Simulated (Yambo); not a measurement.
# ZnSe (Stilleite) (F-43m) in Yambo: a series of runs, part 2 of 3

Yambo 5.3.0. The steps go on from the part before.

## Step 4: Optical spectrum by the Bethe-Salpeter equation, PBE

Contents of bse11.in:

```
optics
bse
bss
rim_cut
em1s
RandQpts= 1000000
RandGvec= 50 RL
Chimod= "HARTREE"
% BndsRnXs
 1 | 58 |
%
NGsBlkXs= 5 Ry
% LongDrXs
 1 | 1 | 1 |
%
BSKmod= "SEX"
BSEmod= "retarded"
BSSmod= "d"
% BSEQptR
 1 | 1 |
%
% BSEBands
 15 | 22 |
%
BSENGexx= 10 Ry
BSENGBlk= 5 Ry
% BEnRange
 0 | 20 | eV
%
% BDmRange
 0.1 | 0.1 | eV
%
BEnSteps= 200
% BLongDir
 1 | 1 | 1 |
%
BSEprop= "abs"
WRbsWF
% KfnQP_E
 1.2 | 1.0 | 1.0 |
%
```

Contents of scf.in:

```
&CONTROL
  calculation = 'scf'
  prefix = 'pwscf'
  outdir = './tmp'
  pseudo_dir = './pseudo'
/
&SYSTEM
  ibrav = 0
  nat = 2
  ntyp = 2
  ecutwfc = 86
  nbnd = 26
  occupations = 'smearing'
  smearing = 'fd'
  degauss = 0.00367493
  force_symmorphic = .true.
/
&ELECTRONS
  conv_thr = 4d-10
  electron_maxstep = 120
  mixing_beta = 0.5
/
ATOMIC_SPECIES
Se    78.9710 Se.upf
Zn    65.3800 Zn.upf
CELL_PARAMETERS angstrom
   0.0000000000    2.8338000000    2.8338000000
   2.8338000000    0.0000000000    2.8338000000
   2.8338000000    2.8338000000    0.0000000000
ATOMIC_POSITIONS crystal
Se     0.7500000000    0.7500000000    0.7500000000
Zn     0.0000000000    0.0000000000    0.0000000000
K_POINTS automatic
8 8 8 0 0 0
```

Contents of nscf.in:

```
&CONTROL
  calculation = 'nscf'
  prefix = 'pwscf'
  outdir = './tmp'
  pseudo_dir = './pseudo'
/
&SYSTEM
  ibrav = 0
  nat = 2
  ntyp = 2
  ecutwfc = 86
  nbnd = 58
  occupations = 'fixed'
  force_symmorphic = .true.
/
&ELECTRONS
  conv_thr = 1d-08
  diago_full_acc = .true.
  diago_thr_init = 1d-06
/
ATOMIC_SPECIES
Se    78.9710 Se.upf
Zn    65.3800 Zn.upf
CELL_PARAMETERS angstrom
   0.0000000000    2.8338000000    2.8338000000
   2.8338000000    0.0000000000    2.8338000000
   2.8338000000    2.8338000000    0.0000000000
ATOMIC_POSITIONS crystal
Se     0.7500000000    0.7500000000    0.7500000000
Zn     0.0000000000    0.0000000000    0.0000000000
K_POINTS automatic
2 2 2 0 0 0
```

Potentials or basis: PseudoDojo 0.4.1 SR PBE standard.

Command:

```
> OMP_NUM_THREADS=1 pw.x -in scf.in > scf.out
> OMP_NUM_THREADS=1 pw.x -in nscf.in > nscf.out
> cd tmp/pwscf.save; p2y; mv SAVE ../..; cd ../..
> OMP_NUM_THREADS=1 yambo
> mkdir -p bse11; ln -s $PWD/g0w00/ndb.RIM bse11/
> OMP_NUM_THREADS=1 yambo -F bse11.in -J bse11 -C bse11_out
> OMP_NUM_THREADS=1 ypp -J bse11 -C bse11_out -e s -b 1
```

Yambo's report:

```text
[... sections 02.01 to 02.04 as in the set-up run ...]

  [02.05] Energies & Occupations
  ==============================

  [X] === General ===
  [X] Electronic Temperature                        :  0.000000  0.000000 [eV K]
  [X] Bosonic    Temperature                        :  0.000000  0.000000 [eV K]
  [X] Finite Temperature mode                       : no
  [X] El. density                                   :  0.79098E+24 [cm-3]
  [X] Fermi Level                                   :  8.382804 [eV]

  [X] === Gaps and Widths ===
  [X] Conduction Band Min                           :  1.289484 [eV]
  [X] Valence Band Max                              :  0.000000 [eV]
  [X] Filled Bands                                  :  18
  [X] Empty Bands                                   :   19   58
  [X] Direct Gap                                    :  1.289484 [eV]
  [X] Direct Gap localized at k                     :  1
  [X] Indirect Gap                                  :  1.289484 [eV]
  [X] Indirect Gap between kpts                     :  1  1
  [X] Last valence band width                       :  2.180900 [eV]
  [X] 1st conduction band width                     :  1.704012 [eV]

 [03] Transferred momenta grid and indexing
 ==========================================

 [BZ sampling] Q-grid is User defined and/or read from the database

 IBZ Q-points                                      :  3
 BZ  Q-points                                      :   8

 K/Q-points units:
 rlu = crystal or reduced units; cc = cartesian coordinates; iku = interal k-units

 Q [1]          [rlu]:  0.000000  0.000000  0.000000
 Q [2]          [rlu]: -0.67283E-17 -0.67283E-17 -0.50000
 Q [3]          [rlu]:  0.12061E-16 -0.50000     -0.50000

  [03.01] X + BSE indexes
  =======================

   [03.01.01] Sigma indexes
   ========================

   [WR./SAVE//ndb.kindx]-----------------------------------------------------------
    Fragmentation                                    : no
    Polarization last K ( bz)                        :   8
    Polarization last K (ibz)                        :  3
    QP states                                        :  1  3
[... 180 lines left out ...]
     [K] Bands                                        :  15  22
     [K] Exchange                                     : yes [res]
     [K] Correlation                                  : yes [res]
     [K] Kernel`s coupling                            : no
     [K] Exchange                                     : no [cpl]
     [K] Correlation                                  : no [cpl]
     [K] W interaction is bare                        : no
     [K] ALDA kernel in R-space                       : no
     [K] RL vectors                                   :  181 [exchange]
     [K] RL vectors                                   :   65 [correlation]
     [K] E/h energy range                             : -1.000000 -1.000000 [eV]
     [K] Coupling range                               :  100.0000  100.0000 [o/o]
     [W] Interaction is diagonal                      : no
     [W] Matrix size                                  :   65
     [W] Bands                                        :    1   58
     [W] e/h energy range                             : -1.000000 -1.000000 [eV]
     [W] Poles                                        :  100.0000 [o/o]
     [W] RL vectors in the sum                        :   4909
     [W] [r,Vnl] included                             : yes
     [W] Field direction                              :  0.577350E-5  0.577350E-5  0.577350E-5
     [W] Coulomb Cutoff                               : none
     [W] Hxc Kernel                                   : HARTREE
     [RIM] RL components                              :   51 [col]
     [RIM] Random points                              :  1000000 [col]
     [SOC] Perturbative SOC                           : no
     [K] Kernel long-range exchange                   : BAR

    [08.01.05.03] Wave-Function Phases
    ==================================

    [BSE] WF phases found       :  26.82292 [o/o]

   [08.01.06] BSE solver(s) @q1
   ============================

   [08.01.07] Diago Solver @q1
   ===========================

   [WR./bse11//ndb.BS_diago_Q1]----------------------------------------------------
    BS kernel          energies                      : Perdew, Burke & Ernzerhof(X)+Perdew, Burke & Ernzerhof(C)+ user defined corrections @E
    [K] Identifier                                   :   5811
    [K] Dimension                                    :  128
    [K] Bands                                        :  15  22
    [K] Exchange                                     : yes [res]
    [K] Correlation                                  : yes [res]
    [K] Kernel`s coupling                            : no
    [K] Exchange                                     : no [cpl]
    [K] Correlation                                  : no [cpl]
    [K] W interaction is bare                        : no
    [K] ALDA kernel in R-space                       : no
    [K] RL vectors                                   :  181 [exchange]
    [K] RL vectors                                   :   65 [correlation]
    [K] E/h energy range                             : -1.000000 -1.000000 [eV]
    [K] Coupling range                               :  100.0000  100.0000 [o/o]
    [W] Interaction is diagonal                      : no
    [W] Matrix size                                  :   65
    [W] Bands                                        :    1   58
    [W] e/h energy range                             : -1.000000 -1.000000 [eV]
    [W] Poles                                        :  100.0000 [o/o]
    [W] RL vectors in the sum                        :   4909
    [W] [r,Vnl] included                             : yes
    [W] Field direction                              :  0.577350E-5  0.577350E-5  0.577350E-5
    [W] Coulomb Cutoff                               : none
    [W] Hxc Kernel                                   : HARTREE
    [RIM] RL components                              :   51 [col]
    [RIM] Random points                              :  1000000 [col]
    [SOC] Perturbative SOC                           : no
    [K] Kernel long-range exchange                   : BAR
    [BSS] Eigenstates included                       : yes
    [BSS] Field direction                            :  0.577350E-5  0.577350E-5  0.577350E-5
    [BSS] Eigenstates computed                       :  128
    [BSS] Number of BSE matrices                     :  1
```

Run time: 69 s. Hardware: 1 thread of Arm Neoverse V1, shared host; peak memory 0.28 GiB.

What came out:

```
Band gap on the k mesh, mean-field level : 1.29 eV, direct
Exciton binding energy                   : 0.08 eV
Lowest exciton energy                    : 2.41 eV
Lowest bright exciton energy             : 2.41 eV
```

Dielectric function (along the field direction of the input):
```
energy (eV)  real part  imaginary part
       0.30      39.19            0.34
       0.70      41.61            0.91
       1.21      49.02            2.28
       1.71      69.03            7.11
       2.41      19.62          363.88
       3.02     -39.04           10.14
       3.52      -9.68            4.01
       4.02      11.21            6.11
       4.52     -43.21           87.47
       5.03     -19.33            4.06
       5.53      -7.10            1.76
       6.03       2.02            2.52
       6.53      -6.29           15.06
       7.04     -17.43           25.27
       7.54     -10.12            1.99
       8.04      -2.58            1.61
       8.54       6.82           12.49
       9.05     -16.39            7.11
       9.55      -9.00            2.59
      10.05      -6.60            0.44
      10.45      -5.14            0.39
      10.95      -4.51            0.26
      11.46      -3.62            0.14
      11.96      -3.00            0.11
      12.46      -2.47            0.11
      12.96      -2.09            0.51
      13.47      -1.98            0.10
      13.97      -1.47            0.27
      14.47      -1.47            0.14
      14.97      -1.49            0.15
      15.48      -1.18            0.07
      15.98      -1.02            0.04
      16.48      -0.86            0.03
      16.98      -0.72            0.03
      17.49      -0.59            0.04
      17.99      -0.59            0.08
      18.49      -0.46            0.02
      18.99      -0.36            0.02
      19.50      -0.28            0.02
      20.00      -0.20            0.01
```

Lowest exciton energies (eV): 2.41, 2.41, 2.41, 4.48, 4.48, 4.48, 4.56, 4.56

Excitons:
| energy (eV) | strength (relative to the strongest) |
| --- | --- |
| 2.412 | 1 |
| 2.412 | 0.039 |
| 2.412 | 0.99 |
| 4.478 | 0.28 |
| 4.478 | 0.017 |
| 4.479 | 0.28 |
| 4.560 | 9.1e-06 |
| 4.561 | 4.1e-06 |
| 4.561 | 3.6e-06 |
| 4.625 | 9.7e-08 |
| 4.625 | 3.3e-08 |
| 6.291 | 1.2e-07 |

Caveat: the k mesh is coarse (spacing up to 0.96 Å⁻¹), so the values aren't converged; the scissor is the correction of the direct gap in an earlier G0W0 run on the same states; exciton energies and binding change strongly with the k mesh and aren't converged on this one; spectra need much finer meshes, so this one isn't converged. A k mesh can miss the band edges.

(Part 2 of 3 ends here.)
